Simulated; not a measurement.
# LaCoO3 (R-3c): equation of state

An exercise on one series of results from a longer session: the logs are not shown, and one member is left open.

Program: an electronic-structure code. Level of theory: DFT PBE, scalar-relativistic, plane waves, PAW. These are calculated values, not measurements.

3 further runs of the same task are left out: 3 that didn't finish.

## The structure to begin with

Symmetry: R-3c, No. 167, trigonal system. The conventional cell has a = 5.492 Å, b = 5.492 Å, c = 13.137 Å, α = 90.00°, β = 90.00°, γ = 120.00°. Around La (site symmetry 32) lie 9 O at 2.43 to 2.72 Å. Co (site symmetry -3) is surrounded by 6 O at 1.95 Å. Around O (site symmetry 2) lie 2 Co at 1.95 Å and 3 La at 2.43 to 2.72 Å.

As a file:

```cif
data_structure
_symmetry_space_group_name_H-M 'P 1'
_symmetry_Int_Tables_number 1
_cell_length_a 5.4064
_cell_length_b 5.4064
_cell_length_c 5.4064
_cell_angle_alpha 61.052
_cell_angle_beta 61.052
_cell_angle_gamma 61.052
_cell_volume 114.39
loop_
_atom_site_label
_atom_site_type_symbol
_atom_site_fract_x
_atom_site_fract_y
_atom_site_fract_z
_atom_site_occupancy
La1 La 0.75000 0.75000 0.75000 1
La2 La 0.25000 0.25000 0.25000 1
Co1 Co 0.00000 0.00000 0.00000 1
Co2 Co 0.50000 0.50000 0.50000 1
O1 O 0.69186 0.80814 0.25000 1
O2 O 0.80814 0.25000 0.69186 1
O3 O 0.25000 0.69186 0.80814 1
O4 O 0.30814 0.19186 0.75000 1
O5 O 0.19186 0.75000 0.30814 1
O6 O 0.75000 0.30814 0.19186 1
```

An earlier run at PBE left this cell at 11.439 Å³/atom and 0.01 GPa (6×6×6 mesh).

Volume factors to run: 0.980, 1.020, 0.960, 1.040, 1.070, 1.100, 0.945.

Set-up of the first run:

input.yaml

```yaml
crystal:
  lattice:
    - [2.7276351344, 1.5748008791, 4.3494795084]
    - [-2.7276351344, 1.5748008791, 4.3494795084]
    - [0.0, -3.1496017582, 4.3494795084]
  atoms:
    - { symbol: La, position: [0.75, 0.75, 0.75] }
    - { symbol: La, position: [0.25, 0.25, 0.25] }
    - { symbol: Co, position: [0.0, 0.0, 0.0], spin: 1.36 }
    - { symbol: Co, position: [0.5, 0.5, 0.5], spin: 1.36 }
    - { symbol: O, position: [0.6918607475, 0.8081392525, 0.25] }
    - { symbol: O, position: [0.8081392525, 0.25, 0.6918607475] }
    - { symbol: O, position: [0.25, 0.6918607475, 0.8081392525] }
    - { symbol: O, position: [0.3081392525, 0.1918607475, 0.75] }
    - { symbol: O, position: [0.1918607475, 0.75, 0.3081392525] }
    - { symbol: O, position: [0.75, 0.3081392525, 0.1918607475] }
basis:
  ecutwfc: 420
  ecutrho_ratio: 4
kpoints:
  mp_grid: { grid: [6, 6, 6] }
hamiltonian:
  xc: pbe
scf:
  occupations: { method: gaussian, width: 0.05 }
output:
  forces: true
  stress: true
  eigenvalues: true
  populations: true
magnetization:
  spin_polarized: true
relax:
  f_tol: 0.01
  max_steps: 40
  cell: { stress_tol: 0.1, fix: [volume] }
```

The run is started by

```
dft run input.yaml --threads 4 --pin off --max-ram 8192MiB --backend cpu --events-out ev --progress --plain --runs-dir out
```

Among the steps run: Scaling the volume by 0.980; Scaling the volume by 1.020; Scaling the volume by 0.960; At 1.040 of the relaxed volume; Scaling the volume by 1.070; At 1.100 of the relaxed volume; At 0.945 of the relaxed volume.

One table of the session follows, with a row left open; its other results are not shown here.

```
volume (Å³/atom)  energy (meV/atom)  pressure (GPa)  moment of atom 3 (μB)
          10.810               9.71            8.56                   0.00
          10.981               7.03            5.68                   0.48
          11.210               2.57            3.55                   1.18
          11.439               0.00            0.01                   1.24
          11.667                  ?               ?                      ?
          11.896               8.97           -6.08                   1.29
          12.239              26.07           -9.69                   1.35
          12.583              49.50          -12.16                   1.59
```

**Question.** Estimate the row for volume (Å³/atom) = 11.667.

Worked estimate for «energy (meV/atom)». A straight line through the neighbours (11.439, 0.00) and (11.896, 8.97) gives 0.00 + (8.97 − 0.00) × (11.667 − 11.439) / (11.896 − 11.439) = 4.48; a parabola fitted to 4 rows on both sides gives 2.40.

**Answer.** energy (meV/atom): 2.27; pressure (GPa): -3.20; moment of atom 3 (μB): 1.26. In «energy (meV/atom)» the line misses by +2.21 and the parabola by +0.13.

volume (Å³/atom), energy (meV/atom) and a bar:
```
    10.81        9.7 ######
    10.98        7.0 ####
    11.21        2.6 ##
    11.44        0.0 
    11.67        2.3 #
    11.90        9.0 #####
    12.24       26.1 ################
    12.58       49.5 ##############################
```

Limits of these values: A separate run with the symmetry broken reached a lower energy, so this structure or its electronic state is not the lowest nearby. Warnings in the runs' records: stability check not made, seeded moment not kept.

Run times: 8 of the runs behind this (inputs of 10 atoms) took 17 to 26 s of wall time each (median 22 s), on 4 threads of Intel Xeon 6975P-C (Granite Rapids). The hosts were shared with other jobs. The program was a development build.
